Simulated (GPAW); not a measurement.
ZnS:

```
Zn S
1.0
     0.00000    2.70200    2.70200
     2.70200    0.00000    2.70200
     2.70200    2.70200    0.00000
Zn S
1 1
Cartesian
  4.0530 4.0530 4.0530
  0.0000 0.0000 0.0000
```

```yaml
Program: GPAW 26.7.0
Task: relaxation of cell and atoms
Functional: PBEsol
Potentials_or_basis: PAW data sets generated in the run's folder for this functional
Cutoff: 600 eV
Basis: pw
k_mesh: 9 × 9 × 9
Occupations: fermi-dirac, width 0.05 eV
Spin: no spin polarisation
```

At the start: pressure -2.0 GPa; volume 19.73 Å³/atom.

Problem. How do energy, volume and symmetry change on relaxing?

Solution. Over 3 steps the energy falls by 3.1 meV/atom and the volume is 19.19 Å³/atom (-2.7 %); space group F-43m (No. 216, to 0.05 Å).

The path:
```csv
step,energy change (eV),largest force (eV/Å),pressure (GPa),volume (Å³)
1,0.0000,0.0000,-1.99,39.45
2,-0.0022,0.0000,-1.62,39.25
3,-0.0062,0.0000,0.06,38.39
```

Final structure:
```cif
data_structure
_symmetry_space_group_name_H-M 'P 1'
_symmetry_Int_Tables_number 1
_cell_length_a 3.7865
_cell_length_b 3.7865
_cell_length_c 3.7865
_cell_angle_alpha 60.000
_cell_angle_beta 60.000
_cell_angle_gamma 60.000
_cell_volume 38.39
loop_
_atom_site_label
_atom_site_type_symbol
_atom_site_fract_x
_atom_site_fract_y
_atom_site_fract_z
_atom_site_occupancy
Zn1 Zn 0.75000 0.75000 0.75000 1
S1 S 0.00000 0.00000 0.00000 1
```

Caveat: the real-space grid changes only in steps as the cell moves.

The PBEsol cell relaxation behind this (2 atoms in its input) took 68 s (wall time) on one thread of Intel Xeon Platinum 8375C (Ice Lake). The host was shared, so the time is rough.
